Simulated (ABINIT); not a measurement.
# NbTe (P1) in ABINIT: single point with PBE

Aim: the single point of NbTe with PBE.

All numbers are computed with ABINIT 10.8.3 (patched build); they aren't measurements. Logs are shortened: lines on timing, memory, paths and dates and some standing lists are left out, and cuts for length are marked. The log counts tension as positive stress, the text compression.

### 1 Starting point

The typed cell holds 4 atoms: a = 3.694 Å, b = 3.703 Å, c = 6.414 Å, α = 90.00°, β = 90.00°, γ = 90.00°.

The cell comes from a database or a generator and needn't be the stable form of this composition.

### 2 Single point, PBE

File run.abi:

```
# Pseudopotentials
pp_dirpath "./"
pseudos "41_Nb_13_1.5_1.7_pbe_n_v1.0.psp8, 52_Te_16_2.3_2.3_pbe_n_v1.0.psp8"

# Structure
acell 3*1.0 Angstrom
rprim
     0.0000000000     0.0000000000     3.6942110000
     3.7029743900     0.0000000000     0.0000000000
     0.0000000000     6.4137397800     0.0000000000
ntypat 2
znucl 41 52
natom 4
typat 1 1 2 2
xred
     0.5116186000     0.9722192300     0.0078119200
     0.4883814000     0.5277807700     0.4921880800
     0.0294263600     0.4865032900     0.1743131900
     0.9705736400     0.0134967200     0.6590201400
chkprim 0
chksymtnons 0
tolsym 1.0e-6

# Plane-wave basis
ecut 26.0

# k points
kptopt 1
ngkpt 5 5 3
nshiftk 1
shiftk 0.0 0.0 0.0

# Exchange and correlation
ixc 11

# Bands and occupations
nband 35
occopt 3
tsmear 0.05 eV

# SCF cycle
nstep 100
tolvrs 1.0e-10

# Output
iomode 3
prtwf 0
prteig 0
prtebands 0
enunit 2
prtden 1
prtvha 1
prtvclmb 1
prtpot 1
prtelf 1
```

Potentials or basis: SPMS NC PBE v1.0.

Launch:

```console
abinit run.abi > log 2>&1
```

run.abo:

```text
.Version 10.8.3 of ABINIT
 Symmetries : space group P1 (#  1); Bravais aP (primitive triclinic)
================================================================================
 Values of the parameters that define the memory need of the present run
     intxc =       0    ionmov =       0      iscf =       7    lmnmax =       6
     lnmax =       6     mgfft =      60  mpssoang =       3    mqgrid =    3001
     natom =       4  nloc_mem =       1    nspden =       1   nspinor =       1
    nsppol =       1      nsym =       1    n1xccc =    2501    ntypat =       2
    occopt =       3   xclevel =       2
       mpw =        3769          nfft =       77760          nkpt =          38
================================================================================
================================================================================

--------------------------------------------------------------------------------
------------- Echo of variables that govern the present computation ------------
--------------------------------------------------------------------------------
 -outvars: echo values of preprocessed input variables --------
            acell      1.8897261259E+00  1.8897261259E+00  1.8897261259E+00 Bohr
              amu      9.29063800E+01  1.27600000E+02
          chkprim           0
      chksymtnons           0
             ecut      2.60000000E+01 Hartree
           enunit           2
              ixc          11
         kptrlatt        5    0    0      0    5    0      0    0    3
          kptrlen      3.49052352E+01
            natom           4
            nband          35
            ngfft          36      36      60
             nkpt          38
            nstep         100
             nsym           1
           ntypat           2
           occopt           3
        prtebands           0
           prteig           0
           prtelf           1
           prtpot           1
         prtvclmb           1
           prtvha           1
            prtwf           0
            rprim      0.0000000000E+00  0.0000000000E+00  3.6942110000E+00
                       3.7029743900E+00  0.0000000000E+00  0.0000000000E+00
                       0.0000000000E+00  6.4137397800E+00  0.0000000000E+00
          spgroup           1
           tolsym      1.00000000E-06
           tolvrs      1.00000000E-10
           tsmear      1.83746611E-03 Hartree
            typat      1  1  2  2
           xangst      3.6001029102E+00  5.0103622062E-02  1.8900270599E+00
                       1.9543586748E+00  3.1567662679E+00  1.8041839401E+00
[... 168 lines left out ...]
 frms,max,avg= 1.2458842E-02 2.1895327E-02   2.061E-09 -2.012E-07  3.802E-10 h/b

 cartesian forces (eV/Angstrom) at end:
    1      0.60033972857222    -0.32448560102960     0.02356883764935
    2     -0.56442970250480     0.57196759968251     0.36454674899594
    3     -0.37608698179379    -1.01275295447391    -1.12590299443502
    4      0.34017695572637     0.76527095582100     0.73778740778972
 frms,max,avg= 6.4065943E-01 1.1259030E+00   1.060E-07 -1.035E-05  1.955E-08 e/A
 length scales=  1.889726125908  1.889726125908  1.889726125908 bohr
              =  1.000000000000  1.000000000000  1.000000000000 angstroms
 Fermi (or HOMO) energy (hartree) =   0.42487   Average Vxc (hartree)=  -0.43874
 Eigenvalues (hartree) for nkpt=  38  k points:
 kpt#   1, nband= 35, wtk=  0.01333, kpt=  0.0000  0.0000  0.0000 (reduced coord)
  -1.61735   -1.61639   -0.97795   -0.97737   -0.97727   -0.97718   -0.97696   -0.97540
  -0.97535   -0.97514   -0.97503   -0.97489   -0.74322   -0.74148   -0.74004   -0.73677
  -0.73552   -0.73470   -0.09857   -0.03687    0.16205    0.27974    0.30437    0.31065
   0.31831    0.32867    0.33565    0.34200    0.41833    0.43074    0.43162    0.46471
   0.47931    0.51107    0.51698
      occupation numbers for kpt#   1
   2.00000    2.00000    2.00000    2.00000    2.00000    2.00000    2.00000    2.00000
   2.00000    2.00000    2.00000    2.00000    2.00000    2.00000    2.00000    2.00000
   2.00000    2.00000    2.00000    2.00000    2.00000    2.00000    2.00000    2.00000
   2.00000    2.00000    2.00000    2.00000    1.94467    0.07870    0.04958    0.00000
   0.00000    0.00000    0.00000
 prteigrs : prtvol=0 or 1, do not print more k-points.

 Fermi (or HOMO) energy (eV) =  11.56133   Average Vxc (eV)= -11.93865
 Eigenvalues (   eV  ) for nkpt=  38  k points:
 kpt#   1, nband= 35, wtk=  0.01333, kpt=  0.0000  0.0000  0.0000 (reduced coord)
 -44.01023  -43.98409  -26.61146  -26.59570  -26.59277  -26.59033  -26.58448  -26.54203
 -26.54071  -26.53490  -26.53180  -26.52822  -20.22394  -20.17660  -20.13763  -20.04840
 -20.01462  -19.99216   -2.68231   -1.00339    4.40966    7.61217    8.28234    8.45310
   8.66164    8.94366    9.13350    9.30624   11.38336   11.72109   11.74495   12.64542
  13.04256   13.90683   14.06773
 prteigrs : prtvol=0 or 1, do not print more k-points.

--- !EnergyTerms
iteration_state     : {dtset: 1, }
comment             : Components of total free energy in Hartree
kinetic             :  1.30864561091220E+02
hartree             :  5.59848507709058E+01
xc                  : -7.05490836131721E+01
Ewald energy        : -2.26483890383467E+02
psp_core            :  1.05011211945158E+01
local_psp           : -2.02560025422186E+02
non_local_psp       : -2.17762140782331E+01
internal            : -3.24018680440417E+02
'-kT*entropy'       : -6.69134853911667E-04
total_energy        : -3.24019349575271E+02
total_energy_eV     : -8.81701567246425E+03
band_energy         : -2.97545483444316E+01
...

 Cartesian components of stress tensor (hartree/bohr^3)
  sigma(1 1)=  1.91859212E-05  sigma(3 2)= -4.83172108E-05
  sigma(2 2)= -3.76507856E-05  sigma(3 1)= -2.47566553E-05
  sigma(3 3)= -4.52031831E-05  sigma(2 1)=  3.79531090E-06

-Cartesian components of stress tensor (GPa)         [Pressure=  6.2439E-01 GPa]
- sigma(1 1)=  5.64469290E-01  sigma(3 2)= -1.42154142E+00
- sigma(2 2)= -1.10772436E+00  sigma(3 1)= -7.28365947E-01
- sigma(3 3)= -1.32992356E+00  sigma(2 1)=  1.11661902E-01

== END DATASET(S) ==============================================================
================================================================================

 -outvars: echo values of variables after computation  --------
            acell      1.8897261259E+00  1.8897261259E+00  1.8897261259E+00 Bohr
           etotal     -3.2401934958E+02
            fcart      1.1674748948E-02 -6.3102402672E-03  4.5834091840E-04
                      -1.0976410126E-02  1.1122998887E-02  7.0893055577E-03
                      -7.3137273547E-03 -1.9694909277E-02 -2.1895327219E-02
                       6.6153885324E-03  1.4882150657E-02  1.4347680743E-02
            rprim      0.0000000000E+00  0.0000000000E+00  3.6942110000E+00
                       3.7029743900E+00  0.0000000000E+00  0.0000000000E+00
                       0.0000000000E+00  6.4137397800E+00  0.0000000000E+00
           strten      1.9185921199E-05 -3.7650785638E-05 -4.5203183074E-05
                      -4.8317210836E-05 -2.4756655342E-05  3.7953109037E-06
           xangst      3.6001029102E+00  5.0103622062E-02  1.8900270599E+00
                       1.9543586748E+00  3.1567662679E+00  1.8041839401E+00
                       1.8015092235E+00  1.1179994409E+00  1.0870718280E-01
                       4.9978008509E-02  4.2267836877E+00  3.5855038172E+00
             xred      5.1161860000E-01  9.7221923000E-01  7.8119200000E-03
                       4.8838140000E-01  5.2778077000E-01  4.9218808000E-01
                       2.9426360000E-02  4.8650329000E-01  1.7431319000E-01
                       9.7057364000E-01  1.3496720000E-02  6.5902014000E-01
 Calculation completed.
```

Wall time 2.1 min (1 thread of AMD EPYC 9R45 (Zen 5), shared host); peak memory 0.15 GiB.

Results:

| Property | Result |
| --- | --- |
| Free energy | -8817.0157 eV |
| Pressure | 0.6 GPa |
| Largest force | 1.560 eV/Å |
| Band gap on the k mesh | none (metal or under the smearing width) |
| Valence electrons inside the program's atomic spheres | Nb 9.46, 9.48; Te 11.98, 11.96 |

Forces in eV/Å, atoms in the order of the input:
```
Nb   0.600 -0.324  0.024
Nb  -0.564  0.572  0.365
Te  -0.376 -1.013 -1.126
Te   0.340  0.765  0.738
```

Caveat: forces of over 1 eV/Å show positions far from the minimum, so gaps and moduli don't describe the material at rest.
